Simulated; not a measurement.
The system is GdRh.

```
Gd Rh
1.0
     3.43500    0.00000    0.00000
     0.00000    3.43500    0.00000
     0.00000    0.00000    3.43500
Gd Rh
1 1
Direct
  0.00000 0.00000 0.00000
  0.50000 0.50000 0.50000
```

```yaml
Program: an electronic-structure code
Task: relaxation of cell and atoms
Functional: PBEsol
Dispersion: D4
Potentials_or_basis: built-in PAW
Cutoff: "420 eV (not typed: the program's choice for these potentials)"
k_mesh: 8 × 8 × 8
Occupations: fermi-dirac, width 0.05 eV
Spin: collinear spin, ferromagnetic start
Starting_moments: "[7.0, 0.6] μB"
```

At the start: volume 20.27 Å³/atom.

Task: Where does the relaxation end?

Result: It ends after 5 steps and the volume is 19.33 Å³/atom (-4.6 %); space group Pm-3m (No. 221, to 0.05 Å); moment 7.02 μB per cell.

The path:
| step | energy change (eV) | largest force (eV/Å) | volume (Å³) |
| --- | --- | --- | --- |
| 1 | 0.0000 | 0.0000 | 40.53 |
| 2 | -0.0322 | 0.0000 | 38.86 |
| 3 | -0.0327 | 0.0000 | 38.63 |
| 4 | -0.0327 | 0.0000 | 38.65 |
| 5 | -0.0321 | 0.0000 | 38.65 |

Final structure:
```
Gd Rh
1.0
     3.38106    0.00000    0.00000
     0.00000    3.38106    0.00000
     0.00000    0.00000    3.38106
Gd Rh
1 1
Direct
  0.00000 0.00000 0.00000
  0.50000 0.50000 0.50000
```

Caveat: the plane-wave basis is chosen anew once the cell has moved, so the energies of steps on either side of that aren't comparable; without U or exact exchange the f levels are misplaced, which can shift volumes; pairwise dispersion overbinds metals, which lowers pressure and volume; the PAW data sets come from PBE, with cores solved anew for the run's functional, which leaves a small shift of forces and pressure.

Timing: the PBEsol+D4 cell relaxation behind this (2 atoms in its input) took 5.9 s of wall time on 2 threads of AMD EPYC 9R45 (Zen 5), with a peak memory of 0.44 GiB. The command was `dft run input.yaml --threads 2 --pin off --max-ram 5632MiB --backend cpu --events-out ev --progress --plain --runs-dir out`. The host was shared, and the program was a development build.
